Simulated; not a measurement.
# BiTe3 (R3m): equation of state

How stiff is BiTe3 in PBEsol, and what volume does it want? The cell is scaled to several volumes.

Everything below comes from runs of the program. Logs are shortened: lines on timing, memory, paths and dates and some standing lists are left out, and cuts for length are marked.

## Step 1: The structure

Symmetry: R3m, No. 160, trigonal system. The conventional cell has a = 4.317 Å, b = 4.317 Å, c = 24.875 Å, α = 90.00°, β = 90.00°, γ = 120.00°. Around Bi (site symmetry 3m) lie 6 Te at 3.18 to 3.22 Å. Te (site symmetry 3m) is surrounded by 3 Bi at 3.18 Å and 3 Te at 3.27 Å. Te (site symmetry 3m) is surrounded by 3 Bi at 3.22 Å and 3 Te at 3.30 Å. Around Te (site symmetry 3m) lie 6 Te at 3.27 to 3.30 Å.

The cell comes from a database or a generator and needn't be the stable form of this composition.

## Step 2: Single point, PBEsol, 31.45 Å³/atom (volume scaled by 0.94)

Input file input.yaml:

```yaml
crystal:
  lattice:
    - [2.114337863, 1.2207135343, 8.122266065]
    - [-2.114337863, 1.2207135343, 8.122266065]
    - [0.0, -2.4414270687, 8.122266065]
  atoms:
    - { symbol: Bi, position: [0.607435, 0.607435, 0.607435] }
    - { symbol: Te, position: [0.19482, 0.19482, 0.19482] }
    - { symbol: Te, position: [0.022723, 0.022723, 0.022723] }
    - { symbol: Te, position: [0.776523, 0.776523, 0.776523] }
hamiltonian:
  xc: pbesol
  pseudopotentials: { kind: paw }
kpoints:
  mp_grid: { grid: [7, 7, 7] }
scf:
  occupations: { method: fermi_dirac, width: 0.05 }
output:
  forces: true
  stress: true
  eigenvalues: true
  write_density: true
  write_potential: true
  elf: true
  volumetric_format: npy
```

Potentials or basis: built-in PAW.

Launch:

```
> dft run input.yaml --threads 2 --pin off --max-ram 5632MiB --backend cpu --events-out ev --progress --plain --runs-dir out
```

Output:

```text
Warning: RAYON_NUM_THREADS=2 ignored (pool sized by the plan → 2); use --threads N
basis.fft_grid_basis auto: the FFT boxes are laid along the combinations [[1, -1, 0], [0, 1, 0], [0, -1, 1]] of the cell's own vectors, 4.229, 8.481 and 4.229 Å long. The dense box has 30×60×30 points. Along the cell's own vectors, as sized, it would have 60×60×60, 4.00 times as many. Of the 6 symmetry operations that the crystal satisfies within crystal.symmetry.tolerance (time reversal apart; of a slab, those that keep its plane) the dense box along the cell's own vectors carries 6, and the one as laid loses 4 of those. basis.fft_grid_basis: typed keeps the cell's own vectors: state it where this run's energies or levels are differenced outside the engine with another run's, or held beside a run that keeps those vectors. Those combinations have planes normal to reciprocal vector 3, as the cell's own vectors have. Each planar average written beside output.write_density, output.write_potential has a row for each plane of the box: 30. The volumetric files lie along those combinations, not along the cell's own vectors: a cube or XSF file states them, and fields.json those of NumPy files.
Engine: dft, aarch64-unknown-linux-gnu
Pseudopotentials: kind: paw
Pseudopotential: Bi, paw, valence charge 15, recommended cutoff 420 eV (normal), Bi.paw
Pseudopotential: Te, paw, valence charge 16, recommended cutoff 420 eV (normal), Te.paw
Functional definition: PBEsol
  exchange = pbesol_x
  correlation = pbesol_c
Crystal: 4 atoms, lattice volume = 125.781 Å³
Basis set: ecut = 420 eV, 2439 PW (Γ), FFT grids on a1−a2, a2, −a2+a3, exchange–correlation on 60×120×60 points (8 copies of the dense FFT grid, shifted against one another)
Bands: 38, of which v1, the nominal top of the filled ones, is band 32 counted from 1 (31 counted from 0)
Symmetry: 6 space group operations
Space group: R3m (ITA 160), of the structure as read, at distance tolerance 5.0e-5 Å
k-points: 44 of 343 (time reversal used)
Non-local potential: Bi, projectors of the file, l = 0: 2, l = 1: 2, l = 2: 2, l = 3: 2
Non-local potential: Te, projectors of the file, l = 0: 2, l = 1: 2, l = 2: 2, l = 3: 2
PAW form: soft (Blöchl's): semilocal exchange-correlation on the pseudo side does not see the compensation charge
PAW frozen core: Bi, regenerated for the run's functional, and the local potential with it (the file was generated under x = pbe(κ = 0.804, μ = 0.2195149727645171), c = pbe(β = 0.06672455060314922))
PAW frozen core: Te, regenerated for the run's functional, and the local potential with it (the file was generated under x = pbe(κ = 0.804, μ = 0.2195149727645171), c = pbe(β = 0.06672455060314922))
PAW one-centre angular grid: Bi, 590 points (default); XC on 64 Gauss nodes
PAW one-centre angular grid: Te, 590 points (default); XC on 64 Gauss nodes
Initial density: superposition of atomic densities (neutral atoms: chi_scale 0, normalization atom), corrected by the library's trained network
Initial wavefunctions: pseudopotential atomic-orbital guess
Functional: x = pbesol(κ = 0.804, μ = 0.12345679012345678), c = pbesol(β = 0.046)
SCF iter   1: F=—  HF=-32946.414239 eV  |F-HF|=—  |Δ(HF+E_count)|=         —  Δρ=2.87e-3  dr2=3.61e-2  ethr=1.77e-3  ⟨swp⟩=9.0  Hψ=7573  notcnv=0  defer=5
preconditioner: auto → Kerker (q_TF=auto, 2.431 Å⁻¹)  [metal: Δε(μ)=0.038 eV  Ē_g=8.551 eV  σ=0.050 eV  W_gap=0.18  n_scr=30 (ndim 8)  ℏωp=15.9 eV  f_vac=0.007  D(μ)=2.81/eV (n_scr^D=22)]
SCF iter   2: F=—  HF=-32946.407055 eV  |F-HF|=—  |Δ(HF+E_count)|=   7.18e-3  Δρ=1.74e-3  dr2=1.43e-2  ethr=5.73e-5  ⟨swp⟩=1.6  Hψ=2139  notcnv=0  defer=19
SCF iter   3: F=—  HF=-32946.405332 eV  |F-HF|=—  |Δ(HF+E_count)|=   1.72e-3  Δρ=5.03e-4  dr2=7.88e-4  ethr=2.27e-5  ⟨swp⟩=2.8  Hψ=2848  notcnv=0  defer=19
SCF iter   4: F=—  HF=-32946.405204 eV  |F-HF|=—  |Δ(HF+E_count)|=   1.28e-4  Δρ=1.78e-4  dr2=1.83e-4  ethr=1.25e-6  ⟨swp⟩=2.3  Hψ=2613  notcnv=0  defer=19
SCF iter   5: F=—  HF=-32946.405183 eV  |F-HF|=—  |Δ(HF+E_count)|=   2.11e-5  Δρ=8.51e-5  dr2=3.70e-5  ethr=2.91e-7  ⟨swp⟩=1.5  Hψ=1675  notcnv=0  defer=19
SCF iter   6: F=—  HF=-32946.405183 eV  |F-HF|=—  |Δ(HF+E_count)|=   4.53e-7  Δρ=2.87e-5  dr2=2.94e-6  ethr=5.88e-8  ⟨swp⟩=2.0  Hψ=1969  notcnv=0  defer=20
SCF iter   7: F=—  HF=-32946.405183 eV  |F-HF|=—  |Δ(HF+E_count)|=   1.03e-7  Δρ=8.57e-6  dr2=2.81e-7  ethr=4.67e-9  ⟨swp⟩=2.1  Hψ=2136  notcnv=0  defer=20
SCF iter   8: F=-32946.405183 eV  HF=-32946.405183 eV  |F-HF|=1.16e-8  |Δ(HF+E_count)|=   1.43e-8  Δρ=3.72e-6  dr2=2.71e-8  ethr=1.59e-10  ⟨swp⟩=15.7  Hψ=13418  notcnv=0
SCF 1 converged in 8 iterations: F = -32946.405183 eV  dr2 = 2.71e-8
SCF converged after 8 iterations
Free energy (F): -32946.405183 eV
Harris-Foulkes:  -32946.405183 eV  (|F-HF|=1.16e-8)
Internal energy: -32946.381690 eV  (E = F + TS)
E sigma→0 (E₀):  -32946.393437 eV
Entropy (-TS):   -0.023493 eV (-5.873 meV/atom)
Fermi energy:    10.173323 eV
--- Per-component energies (eV) ---
  E_band       = -837.027571
  E_kinetic    = 845.367183
  E_local      = -5009.728220  (includes V_loc(G=0)·N_el)
  E_nonlocal   = -361.577446
  E_hartree    = 2786.414578
  E_xc         = -521.208510
  E_vxc        = -457.583652  (∫ρ·V_xc dr)
  E_paw        = -24262.536520  (= ΣΔE_a)
  E_vpaw       = -1426.327264  (= ΣTr[D̂ρ^β])
  E_aug_tail   = -0.001052  (compensation charges beyond the density's cutoff)
  E_ewald      = -6424.325901
  E_core_change = 1.214198  (= ΣΔE_core)
  E_smearing   = -0.023493  (= −TS)
  E_closure    = 0.000000  (closes the sum)
  Σ components = -32946.405183   (vs F -32946.405183, Δ=0.00e0)
--- Forces (eV/Å), atoms counted from 1 ---
  atom   1  Bi    -0.00000000     0.00000000    -0.03116698
  atom   2  Te     0.00000000     0.00000000    -0.01344888
  atom   3  Te     0.00000000    -0.00000000     0.07029593
  atom   4  Te     0.00000000     0.00000000    -0.02567817
  max |Σ_I F_I| component: 1.89e-6 eV/Å
--- Stress (GPa, compression-positive) ---
        0.336405       0.000000       0.000000
        0.000000       0.336405      -0.000000
        0.000000      -0.000000       0.896056
  P = ⅓ Tr σ = 0.5230 GPa (5.230 kbar)
--- Band table (eV; the first three rows and the last of 44) ---
  k-point 0: bands = ["-27.0599", "-27.0534", "-27.0534", "-27.0260", "-27.0260", "-27.0112", "-26.9990", "-26.9990", "-26.9980", "-26.9754", "-26.9754", "-26.9526", "-26.9526", "-26.9150", "-26.9150", "-12.8536", "-12.8536", "-12.8490", "-12.8362", "-12.8362", "-3.6846", "-1.7336", "-1.5643", "2.0722", "6.4388", "7.9199", "7.9199", "9.0568", "9.0568", "9.2892", "9.6943", "9.6943", "9.7610", "11.7209", "11.7209", "12.8691", "13.5228", "15.7680"]
  k-point 1: bands = ["-27.0596", "-27.0535", "-27.0528", "-27.0257", "-27.0253", "-27.0108", "-26.9993", "-26.9989", "-26.9978", "-26.9758", "-26.9746", "-26.9538", "-26.9528", "-26.9153", "-26.9148", "-12.8566", "-12.8521", "-12.8470", "-12.8369", "-12.8342", "-3.4914", "-1.7121", "-1.3165", "1.7089", "6.5556", "7.3082", "7.5697", "7.6351", "8.0669", "8.4877", "10.0936", "10.4873", "10.9657", "12.0486", "12.0493", "12.3858", "14.0399", "14.8926"]
  k-point 2: bands = ["-27.0589", "-27.0538", "-27.0516", "-27.0249", "-27.0238", "-27.0093", "-27.0001", "-26.9998", "-26.9962", "-26.9768", "-26.9728", "-26.9564", "-26.9534", "-26.9161", "-26.9144", "-12.8638", "-12.8506", "-12.8446", "-12.8357", "-12.8278", "-2.9314", "-1.5355", "-0.8265", "0.7948", "5.4946", "6.0949", "7.1932", "7.1980", "7.7140", "7.7878", "9.8073", "10.5275", "10.5869", "12.2301", "12.5234", "12.8030", "13.8922", "15.9247"]
  k-point 43: bands = ["-27.0596", "-27.0535", "-27.0528", "-27.0257", "-27.0254", "-27.0109", "-26.9994", "-26.9989", "-26.9978", "-26.9758", "-26.9746", "-26.9538", "-26.9528", "-26.9153", "-26.9148", "-12.8566", "-12.8521", "-12.8469", "-12.8369", "-12.8342", "-3.1379", "-2.8065", "0.2238", "0.7990", "6.4079", "6.6562", "7.6498", "8.3561", "8.4225", "9.2194", "9.6707", "10.1957", "10.2725", "11.8509", "12.2938", "12.8011", "14.6762", "15.4905"]
```

rho_z.tsv:

```text
# z_ang	rho[e/angstrom^3]
# format = dft-planar-average/11
# lattice	2.114337863	1.220713534	8.122266065
# lattice	-2.114337863	1.220713534	8.122266065
# lattice	0.000000000	-2.441427069	8.122266065
# sites	4
# site	83	0.000000000	-0.000000000	14.801246062
# site	52	0.000000000	-0.000000000	4.747139624
# site	52	0.000000000	-0.000000000	0.553686755
# site	52	0.000000000	-0.000000000	18.921379235
0.000000	6.072520e-1
0.282709	6.375925e-1
0.565417	6.516218e-1
0.848126	6.518614e-1
1.130835	6.405544e-1
1.413543	6.166452e-1
1.696252	5.766761e-1
1.978961	5.171380e-1
2.261669	4.392155e-1
2.544378	3.540386e-1
2.827087	2.803776e-1
3.109795	2.347814e-1
3.392504	2.254866e-1
3.675213	2.484698e-1
3.957921	2.905010e-1
4.240630	3.402516e-1
4.523339	3.900092e-1
4.806047	4.360384e-1
5.088756	4.815257e-1
5.371465	5.312324e-1
5.654173	5.848544e-1
5.936882	6.335770e-1
6.219591	6.629943e-1
6.502299	6.608124e-1
6.785008	6.255883e-1
7.067717	5.734680e-1
7.350425	5.292693e-1
7.633134	5.117923e-1
7.915843	5.271053e-1
8.198551	5.653322e-1
```

v_z.tsv:

```text
# z_ang	v_es[eV]	v_tot[eV]
# format = dft-planar-average/11
# xc	pbesol
# density_cutoff_ev	1680
# datasets	Bi=:simpson_from_first_knot:soft:shift=-1419528	Te=:simpson_from_first_knot:soft:shift=-1325009
# lattice	2.114337863	1.220713534	8.122266065
# lattice	-2.114337863	1.220713534	8.122266065
# lattice	0.000000000	-2.441427069	8.122266065
# sites	4
# site	83	0.000000000	-0.000000000	14.801246062
# site	52	0.000000000	-0.000000000	4.747139624
# site	52	0.000000000	-0.000000000	0.553686755
# site	52	0.000000000	-0.000000000	18.921379235
0.000000	8.152354e0	-2.246831e0
0.282709	8.645868e0	-1.706541e0
0.565417	9.095145e0	-1.188554e0
0.848126	9.407674e0	-7.674752e-1
1.130835	9.623578e0	-3.956242e-1
1.413543	9.787865e0	-3.358430e-2
1.696252	9.887404e0	2.840192e-1
1.978961	9.916058e0	5.259465e-1
2.261669	9.873719e0	6.803558e-1
2.544378	9.737929e0	7.160302e-1
2.827087	9.469002e0	5.758883e-1
3.109795	9.093316e0	2.662450e-1
3.392504	8.649164e0	-1.827809e-1
3.675213	8.107237e0	-7.862041e-1
3.957921	7.419347e0	-1.574895e0
4.240630	6.526907e0	-2.604162e0
4.523339	5.541780e0	-3.757295e0
4.806047	4.746290e0	-4.743169e0
5.088756	4.340897e0	-5.354038e0
5.371465	4.393608e0	-5.506301e0
5.654173	4.874630e0	-5.210873e0
5.936882	5.662494e0	-4.576599e0
6.219591	6.514145e0	-3.839354e0
6.502299	7.168687e0	-3.258725e0
6.785008	7.517890e0	-2.947000e0
7.067717	7.598961e0	-2.880541e0
7.350425	7.554266e0	-2.932860e0
7.633134	7.521598e0	-2.965287e0
7.915843	7.566337e0	-2.903754e0
8.198551	7.765270e0	-2.673126e0
```

It took 16 s on 2 threads of Arm Neoverse V2, shared host; peak memory 0.46 GiB.

Results:

- Free energy: -32946.4052 eV
- Pressure: 0.5 GPa
- Largest force: 0.070 eV/Å
- Band gap on the k mesh: none (metal or under the smearing width)

Caveat: spin-orbit coupling is left out, which moves the levels of the heavy elements; the PAW data sets come from PBE, with cores solved anew for the run's functional, which leaves a small shift of forces and pressure.

[end of part 1 of 2]
